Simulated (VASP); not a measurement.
# SnS (Cmcm) in VASP: a series of runs, part 2 of 3

VASP 6.6.1. Earlier steps stand in the parts before.

## 3. Dielectric tensor, PBEsol

The input, INCAR:

```
ALGO = Normal
EDIFF = 1E-8
ENCUT = 800
GGA = PS
ISIF = 2
ISMEAR = 0
LASPH = True
LCHARG = False
LEPSILON = True
LREAL = False
LWAVE = False
NELM = 100
PREC = Accurate
SIGMA = 0.01
```

The input, KPOINTS:

```
k-points
0
Gamma
  10 10 9
```

The input, POSCAR:

```
SnS
1.0
    2.0740000000     -5.7400000000      0.0000000000
    2.0740000000      5.7400000000      0.0000000000
    0.0000000000      0.0000000000      4.1770000000
Sn S
2 2
Direct
    0.1200000000      0.8800000000      0.7500000000
    0.8800000000      0.1200000000      0.2500000000
    0.3490000000      0.6510000000      0.7500000000
    0.6510000000      0.3490000000      0.2500000000
```

Potentials or basis: VASP PAW PBE potentials, release 64 (Sn_d, S).

Run with:

```console
cat potpaw_PBE.64/Sn_d/POTCAR potpaw_PBE.64/S/POTCAR > POTCAR
mpirun -np 1 vasp_std > vasp.out
```

OUTCAR:

```text
EDIFF = 1E-8
   ENCUT = 800
   GGA = PS
   ISIF = 2
   ISMEAR = 0
   LASPH = True
   LEPSILON = True
   LREAL = False
   NELM = 100
   PREC = Accurate

 ion  position               nearest neighbor table
   1  0.120  0.880  0.750-   3 2.63   4 2.96   4 2.96   4 2.96   4 2.96   2 3.46   2 3.46
   2  0.880  0.120  0.250-   4 2.63   3 2.96   3 2.96   3 2.96   3 2.96   1 3.46   1 3.46
   3  0.349  0.651  0.750-   1 2.63   2 2.96   2 2.96   2 2.96   2 2.96
   4  0.651  0.349  0.250-   2 2.63   1 2.96   1 2.96   1 2.96   1 2.96

  LATTYP: Found a base centered orthorhombic cell.
 ALAT       =     4.1480000000
 B/A-ratio  =     2.7675988428
 C/A-ratio  =     1.0069913211

  Lattice vectors:

 A1 = (   2.0740000000,  -5.7400000000,   0.0000000000)
 A2 = (   2.0740000000,   5.7400000000,   0.0000000000)
 A3 = (   0.0000000000,   0.0000000000,   4.1770000000)

Analysis of symmetry for initial positions (statically):
=====================================================================
 Subroutine PRICEL returns:
 Original cell was already a primitive cell.

 Routine SETGRP: Setting up the symmetry group for a
 base centered orthorhombic supercell.

 Subroutine GETGRP returns: Found  8 space group operations
 (whereof  4 operations were pure point group operations)
 out of a pool of  8 trial point group operations.

The static configuration has the point symmetry C_2h.
 The point group associated with its full space group is D_2h.

Analysis of symmetry for dynamics (positions and initial velocities):
=====================================================================
 Subroutine PRICEL returns:
 Original cell was already a primitive cell.

 Routine SETGRP: Setting up the symmetry group for a
 base centered orthorhombic supercell.

 Subroutine GETGRP returns: Found  8 space group operations
 (whereof  4 operations were pure point group operations)
 out of a pool of  8 trial point group operations.

[... 844 lines left out ...]
  ---------------------------------------------------
  ---------------------------------------------------
  free energy    TOTEN  =        -5.43871416 eV

  energy without entropy =       -5.43871416

------------------------ aborting loop because EDIFF is reached ----------------------------------------

--------------------------------------- Ionic step        2  -------------------------------------------

------------------------ aborting loop because EDIFF is reached ----------------------------------------

--------------------------------------- Ionic step        3  -------------------------------------------

 Free energy of the ion-electron system (eV)
  ---------------------------------------------------
  ---------------------------------------------------
  free energy    TOTEN  =        -7.22521660 eV

  energy without entropy =       -7.22521660

------------------------ aborting loop because EDIFF is reached ----------------------------------------

 PIEZOELECTRIC TENSOR FIELD DIRECTION 3  (e Angst)
 -----------------------------------------------------------------------------
     0.02301  0.00000  0.00000           (  0.00004  0.00000  0.00000)
     0.00000 -0.05223  0.00000           (  0.00000  0.00004  0.00000)
     0.00000  0.00000 -0.03343           (  0.00000  0.00000  0.00002)

 PIEZOELECTRIC TENSOR FIELD DIRECTION 3  (C/m^2)
 -----------------------------------------------------------------------------
     0.00371  0.00000  0.00000
     0.00000 -0.00841  0.00000
     0.00000  0.00000 -0.00539

 MACROSCOPIC STATIC DIELECTRIC TENSOR (including local field effects in DFT)
 ------------------------------------------------------
          19.640664     0.000000     0.000000
           0.000000    15.144113     0.000000
           0.000000     0.000000    25.869095
 ------------------------------------------------------

 PIEZOELECTRIC TENSOR (including local field effects)  for field in x, y, z        (e  Angst)
          XX          YY          ZZ          XY          YZ          ZX
  --------------------------------------------------------------------------------
  x     0.00000     0.00000     0.00000     0.00000     0.00000     0.00000
  y     0.00000     0.00000     0.00000     0.00000     0.00000     0.00000
  z     0.00000     0.00000     0.00000     0.00000     0.00000     0.00000

 PIEZOELECTRIC TENSOR (including local field effects)  for field in x, y, z        (C/m^2)
          XX          YY          ZZ          XY          YZ          ZX
  --------------------------------------------------------------------------------
  x     0.00000     0.00000     0.00000     0.00000     0.00000     0.00000
  y     0.00000     0.00000     0.00000     0.00000     0.00000     0.00000
  z     0.00000     0.00000     0.00000     0.00000     0.00000     0.00000

 BORN EFFECTIVE CHARGES (including local field effects) (in |e|, cummulative output)
 ---------------------------------------------------------------------------------
 ion    1
    1     4.81821     0.00000     0.00000
    2     0.00000     3.52635     0.00000
    3     0.00000     0.00000     5.20602
 ion    2
    1     4.81821     0.00000     0.00000
    2     0.00000     3.52635     0.00000
    3     0.00000     0.00000     5.20602
 ion    3
    1    -4.81821     0.00000     0.00000
    2     0.00000    -3.52635     0.00000
    3     0.00000     0.00000    -5.20602
 ion    4
    1    -4.81821     0.00000     0.00000
    2     0.00000    -3.52635     0.00000
    3     0.00000     0.00000    -5.20602
```

OSZICAR:

```text
N       E                     dE             d eps       ncg     rms          rms(c)
DAV:   1     0.410859153975E+03    0.41086E+03   -0.25122E+04  7472   0.286E+03
DAV:   2     0.377108123572E+02   -0.37315E+03   -0.36881E+03  7480   0.639E+02
DAV:   3    -0.172960112180E+02   -0.55007E+02   -0.54405E+02  9616   0.189E+02
[... 12 lines left out ...]
RMM:   9    -0.722522590590E+01    0.19217E-04   -0.41720E-05 14154   0.127E-02    0.135E-03
RMM:  10    -0.722523374309E+01   -0.78372E-05   -0.53268E-05 14627   0.527E-03    0.442E-04
RMM:  11    -0.722521511036E+01    0.18633E-04   -0.85972E-06 14622   0.208E-03    0.743E-05
RMM:  12    -0.722521838601E+01   -0.32757E-05   -0.12522E-05 14633   0.830E-04    0.339E-05
RMM:  13    -0.722521557530E+01    0.28107E-05    0.96433E-07 13399   0.285E-04    0.269E-05
RMM:  14    -0.722521659969E+01   -0.10244E-05   -0.19289E-06  7548   0.130E-04    0.798E-06
```

stdout:

```text
POSCAR found type information on POSCAR SnS
 POSCAR found :  2 types and       4 ions
 scaLAPACK will be used
 -----------------------------------------------------------------------------
|                                                                             |
|                                                                             |
|     You enforced a specific xc type in the INCAR file but a different       |
[... 28 lines left out ...]
  Direction:   1
 dielectric tensor                  component  1 :    19.641    -0.551    -2.522
 Linear response to external field, progress :
  Direction:   2
 dielectric tensor                  component  2 :    -0.351    15.144     1.054
 Linear response to external field, progress :
  Direction:   3
 dielectric tensor                  component  3 :    -2.508     1.089    25.869
 Born effective charges drift removed
```

It took 74 min on 1 thread of Intel Xeon 6975P-C (Granite Rapids), shared host; peak memory 1.9 GiB.

Results:

```yaml
Band_gap_on_the_k_mesh: 0.58 eV, indirect (least direct gap 0.65 eV)
Electronic_dielectric_tensor_diagonal: 19.64, 15.14, 25.87
Born_charges_mean_of_the_diagonal: Sn +4.52; S -4.52 e
```

Electronic dielectric tensor:
```
19.64  0.00  0.00
 0.00 15.14  0.00
 0.00  0.00 25.87
```

Born effective charge tensors (e):
atom 1, Sn
```
4.82 0.00 0.00
0.00 3.53 0.00
0.00 0.00 5.21
```
atom 2, Sn
```
4.82 0.00 0.00
0.00 3.53 0.00
0.00 0.00 5.21
```
atom 3, S
```
-4.82  0.00  0.00
 0.00 -3.53  0.00
 0.00  0.00 -5.21
```
atom 4, S
```
-4.82  0.00  0.00
 0.00 -3.53  0.00
 0.00  0.00 -5.21
```

Caveat: the gap is small at this level, which inflates the dielectric constant; the PAW data sets were made with another functional, which shifts forces and pressure a little; spin-orbit coupling is left out, which moves the levels of the heavy elements; an odd mesh through Γ misses points on the zone boundary, where band edges often lie; the cell was measured hot, at 905 K.

## 4. Band structure, LDA, spin-orbit coupling, no magnetisation

The input, INCAR:

```
PREC = Accurate ; ENCUT = 520
EDIFF = 1E-6 ; ISMEAR = 0
SIGMA = 0.02 ; LREAL = False
LASPH = True ; NELM = 60
ALGO = Normal ; ISIF = 2
LWAVE = False ; LCHARG = False
MAGMOM = 0 0 0 0 0 0 0 0 0 0 0 0 ; LORBIT = 11
LSORBIT = True ; GGA_COMPAT = False
GGA = CA ; KPAR = 2
```

The input, KPOINTS:

```
Automatic mesh
0
Gamma
  6 6 6
```

POSCAR is that of step 3.

The input, KPOINTS_OPT:

```
path GXSRAZGYX1A1TY,ZT
10
line-mode
reciprocal
 0.0000000000  0.0000000000  0.0000000000  G
 0.2826387658  0.2826387658  0.0000000000  X

 0.2826387658  0.2826387658  0.0000000000  X
 0.0000000000  0.5000000000  0.0000000000  S

 0.0000000000  0.5000000000  0.0000000000  S
 0.0000000000  0.5000000000  0.5000000000  R

 0.0000000000  0.5000000000  0.5000000000  R
 0.2826387658  0.2826387658  0.5000000000  A

 0.2826387658  0.2826387658  0.5000000000  A
 0.0000000000  0.0000000000  0.5000000000  Z

 0.0000000000  0.0000000000  0.5000000000  Z
 0.0000000000  0.0000000000  0.0000000000  G

 0.0000000000  0.0000000000  0.0000000000  G
-0.5000000000  0.5000000000  0.0000000000  Y

-0.5000000000  0.5000000000  0.0000000000  Y
-0.2826387658  0.7173612342  0.0000000000  X1

-0.2826387658  0.7173612342  0.0000000000  X1
-0.2826387658  0.7173612342  0.5000000000  A1

-0.2826387658  0.7173612342  0.5000000000  A1
-0.5000000000  0.5000000000  0.5000000000  T

-0.5000000000  0.5000000000  0.5000000000  T
-0.5000000000  0.5000000000  0.0000000000  Y

 0.0000000000  0.0000000000  0.5000000000  Z
-0.5000000000  0.5000000000  0.5000000000  T
```

Potentials or basis: VASP PAW LDA potentials, release 64 (Sn_d, S).

Run with:

```console
cat potpaw_LDA.64/Sn_d/POTCAR potpaw_LDA.64/S/POTCAR > POTCAR
mpirun -np 2 vasp_ncl > vasp.out
```

Wall time 11 min (2 MPI ranks of Intel Xeon Platinum 8488C (Sapphire Rapids), shared host); peak memory 0.82 GiB.

The run converged. Its results:

```yaml
Free_energy: -20.0943 eV
Pressure: -5.8 GPa
Largest_force: 0.564 eV/Å
Valence_electrons_inside_the_program's_atomic_spheres: Sn 12.05; S 3.65
```

Forces on the atoms (eV/Å):
```
Sn   0.000 -0.564  0.000
Sn   0.000  0.564  0.000
S    0.000  0.155  0.000
S    0.000 -0.155  0.000
```

Stress tensor (GPa, compression positive):
```
-6.19  0.00  0.00
 0.00 -4.84  0.00
 0.00  0.00 -6.25
```

Caveat: the cell was measured hot, at 905 K.

## 5. Band structure, LDA

POSCAR is that of step 4.

The input, INCAR.step1:

```
ALGO     = Fast           # electronic algorithm
EDIFF    = 1E-7           # SCF threshold, eV
ENCUT    = 520            # plane-wave cutoff, eV
ISIF     = 2              # what is computed and relaxed
ISMEAR   = 0              # smearing method
LASPH    = T              # aspherical terms in the spheres
LCHARG   = T              # write CHGCAR
LREAL    = F              # projectors in reciprocal space
LWAVE    = F              # write WAVECAR
NBANDS   = 28             # bands
NELM     = 60             # most SCF steps
PREC     = Accurate       # precision mode
SIGMA    = 0.02           # smearing width, eV
```

The input, KPOINTS.step1:

```
k-points
0
Gamma
  8 8 8
```

The input, INCAR.step2:

```
ALGO     = Fast           # electronic algorithm
EDIFF    = 1E-7           # SCF threshold, eV
ENCUT    = 520            # plane-wave cutoff, eV
ICHARG   = 11             # starting density
ISIF     = 2              # what is computed and relaxed
ISMEAR   = 0              # smearing method
LASPH    = T              # aspherical terms in the spheres
LCHARG   = F              # write CHGCAR
LREAL    = F              # projectors in reciprocal space
LWAVE    = F              # write WAVECAR
NBANDS   = 28             # bands
NELM     = 60             # most SCF steps
PREC     = Accurate       # precision mode
SIGMA    = 0.05           # smearing width, eV
```

The input, KPOINTS.step2:

```
path GXSRAZGYX1A1TY,ZT
15
line-mode
reciprocal
 0.0000000000  0.0000000000  0.0000000000  G
 0.2826387658  0.2826387658  0.0000000000  X

 0.2826387658  0.2826387658  0.0000000000  X
 0.0000000000  0.5000000000  0.0000000000  S

 0.0000000000  0.5000000000  0.0000000000  S
 0.0000000000  0.5000000000  0.5000000000  R

 0.0000000000  0.5000000000  0.5000000000  R
 0.2826387658  0.2826387658  0.5000000000  A

 0.2826387658  0.2826387658  0.5000000000  A
 0.0000000000  0.0000000000  0.5000000000  Z

 0.0000000000  0.0000000000  0.5000000000  Z
 0.0000000000  0.0000000000  0.0000000000  G

 0.0000000000  0.0000000000  0.0000000000  G
-0.5000000000  0.5000000000  0.0000000000  Y

-0.5000000000  0.5000000000  0.0000000000  Y
-0.2826387658  0.7173612342  0.0000000000  X1

-0.2826387658  0.7173612342  0.0000000000  X1
-0.2826387658  0.7173612342  0.5000000000  A1

-0.2826387658  0.7173612342  0.5000000000  A1
-0.5000000000  0.5000000000  0.5000000000  T

-0.5000000000  0.5000000000  0.5000000000  T
-0.5000000000  0.5000000000  0.0000000000  Y

 0.0000000000  0.0000000000  0.5000000000  Z
-0.5000000000  0.5000000000  0.5000000000  T
```

Run with:

```console
cat potpaw_LDA.64/Sn_d/POTCAR potpaw_LDA.64/S/POTCAR > POTCAR
cp INCAR.step1 INCAR
cp KPOINTS.step1 KPOINTS
mpirun -np 1 vasp_std > vasp.out
cp INCAR.step2 INCAR
cp KPOINTS.step2 KPOINTS
mpirun -np 1 vasp_std > vasp.out
```

Run time: 8.8 min. Hardware: 1 thread of Intel Xeon 6975P-C (Granite Rapids), shared host; peak memory 0.48 GiB.

Results (log left out):

- Band gap on the k mesh: 0.67 eV, indirect (least direct gap 1.11 eV)
- Band gap along the path: 0.53 eV, indirect (least direct gap 0.55 eV)

Levels at the corners of the path, in eV from the valence-band top:
```csv
point,band 18,band 19,band 20,band 21,band 22,band 23
Γ,-2.17,-1.68,-0.54,3.78,3.81,4.01
X,-1.74,-1.29,-0.05,1.17,1.19,1.88
X,-1.74,-1.29,-0.05,1.17,1.19,1.88
S,-1.73,-0.79,-0.23,1.36,1.41,1.44
S,-1.73,-0.79,-0.23,1.36,1.41,1.44
R,-3.68,-1.70,-1.70,2.54,2.54,4.39
R,-3.68,-1.70,-1.70,2.54,2.54,4.39
A,-3.08,-1.79,-1.79,2.43,2.43,4.65
A,-3.08,-1.79,-1.79,2.43,2.43,4.65
Z,-1.75,-0.39,-0.39,1.16,1.16,1.92
Z,-1.75,-0.39,-0.39,1.16,1.16,1.92
Γ,-2.17,-1.68,-0.54,3.78,3.81,4.01
Γ,-2.17,-1.68,-0.54,3.78,3.81,4.01
Y,-1.97,-1.66,-0.60,0.53,3.29,3.93
Y,-1.97,-1.66,-0.60,0.53,3.29,3.93
X1,-1.74,-1.29,-0.05,1.17,1.19,1.88
X1,-1.74,-1.29,-0.05,1.17,1.19,1.88
A1,-3.08,-1.79,-1.79,2.43,2.43,4.65
A1,-3.08,-1.79,-1.79,2.43,2.43,4.65
T,-1.70,-1.07,-1.07,1.79,1.79,2.46
T,-1.70,-1.07,-1.07,1.79,1.79,2.46
Y,-1.97,-1.66,-0.60,0.53,3.29,3.93
Z,-1.75,-0.39,-0.39,1.16,1.16,1.92
T,-1.70,-1.07,-1.07,1.79,1.79,2.46
```

Caveat: the log is that of the step along the path at fixed density, whose energy, stress, charges and moments have no meaning; spin-orbit coupling is left out, which moves the levels of the heavy elements; the mesh misses the band edges, which the band path finds closer together; the cell was measured hot, at 905 K.

[end of part 2 of 3]
